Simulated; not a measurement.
# NiO2: how settings move the results

One table from this session's results is given with a row withheld; the runs are named, their logs left out.

Computed with an electronic-structure code (DFT r2SCAN, scalar-relativistic, plane waves, PAW for the base; runs at other levels say so in their headings and inputs, unless a step's input says otherwise).

### Starting point

It takes space group C2/m (No. 12, monoclinic). The conventional cell has a = 4.875 Å, b = 2.814 Å, c = 4.802 Å, α = 90.00°, β = 109.55°, γ = 90.00°. Ni (site symmetry 2/m) is surrounded by 6 O at 1.92 to 1.95 Å. O (site symmetry m) is surrounded by 3 Ni at 1.92 to 1.95 Å.

Cell or atoms stand a little off a more symmetric structure (R-3m at a tolerance of 0.3 Å), so results at this geometry aren't those of that ideal crystal.

Structure file:

```
Ni O
1.0
     2.43770   -1.40705    0.00000
     2.43770    1.40705    0.00000
    -1.60732    0.00000    4.52531
Ni O
1 2
Direct
  0.00000 0.00000 0.00000
  0.73800 0.73800 0.23100
  0.26200 0.26200 0.76900
```

The structure comes from the Crystallography Open Database; it is used as listed.

### The base run, which the others are set against

input.yaml reads:

```yaml
crystal:
  lattice:
    - [2.4377, -1.40705, 0.0]
    - [2.4377, 1.40705, 0.0]
    - [-1.60732, 0.0, 4.52531]
  atoms:
    - { symbol: Ni, position: [0.0, 0.0, 0.0] }
    - { symbol: O, position: [0.738, 0.738, 0.231] }
    - { symbol: O, position: [0.262, 0.262, 0.769] }
basis:
  ecutwfc: 500
kpoints:
  mp_grid: { grid: [12, 12, 6] }
hamiltonian:
  xc: r2scan
scf:
  occupations: { method: gaussian, width: 0.02 }
output:
  forces: true
  stress: true
  eigenvalues: true
  populations: true
```

Its results, from an earlier run: -2326.5355 eV/atom at zero smearing, pressure -18.41 GPa, largest force 2.226 eV/Å, gap on the mesh 1.15 eV, in 9 SCF cycles and 10 s.

Set-up of the first run:

input.yaml reads:

```yaml
crystal:
  lattice:
    - [2.4377, -1.40705, 0.0]
    - [2.4377, 1.40705, 0.0]
    - [-1.60732, 0.0, 4.52531]
  atoms:
    - { symbol: Ni, position: [0.0, 0.0, 0.0] }
    - { symbol: O, position: [0.738, 0.738, 0.231] }
    - { symbol: O, position: [0.262, 0.262, 0.769] }
basis:
  ecutwfc: 420
kpoints:
  mp_grid: { grid: [12, 12, 6] }
hamiltonian:
  xc: lda
scf:
  occupations: { method: gaussian, width: 0.02 }
output:
  forces: true
  stress: true
  eigenvalues: true
```

Command:

```bash
> dft run input.yaml --threads 1 --pin off --max-ram 2560MiB --backend cpu --events-out ev --progress --plain --runs-dir out
```

Steps of the session up to this table: Functional: LDA; Functional set to PBE; Functional set to PBEsol.

One table of the session follows, with a row left open; its other results are not shown here.

It belongs to the step «What the functional changes». 

| functional | gap on the mesh (eV) | pressure (GPa) | largest force (eV/Å) |
| --- | --- | --- | --- |
| r2SCAN | 1.15 | -18.4 | 2.226 |
| LDA | 0.61 | -23.9 | 2.441 |
| PBE | 0.75 | -10.0 | 1.766 |
| PBEsol | ? | ? | ? |

Q: Estimate the row for PBEsol from the others.

**Answer.** gap on the mesh (eV): 0.68; pressure (GPa): -17.4; largest force (eV/Å): 2.117. In the column «gap on the mesh (eV)» it lies between LDA (0.61) and PBE (0.75).

To keep in mind: The listed cell is far from this method's equilibrium (-18.4 GPa, forces up to 2.23 eV/Å), so its values are not those of the relaxed crystal.

Wall times with 3 atoms in the input, where recorded: PBEsol single point, 3.9 s; LDA single point, 4.1 s; PBE single point, 4.2 s; r2SCAN single point, 43 s. They ran on one thread of Intel Xeon 6975P-C (Granite Rapids) or Intel Xeon at 2.5 GHz (Skylake/Cascade Lake). This isn't a like-for-like benchmark. The hosts were shared, so the times are rough. The program was a development build.
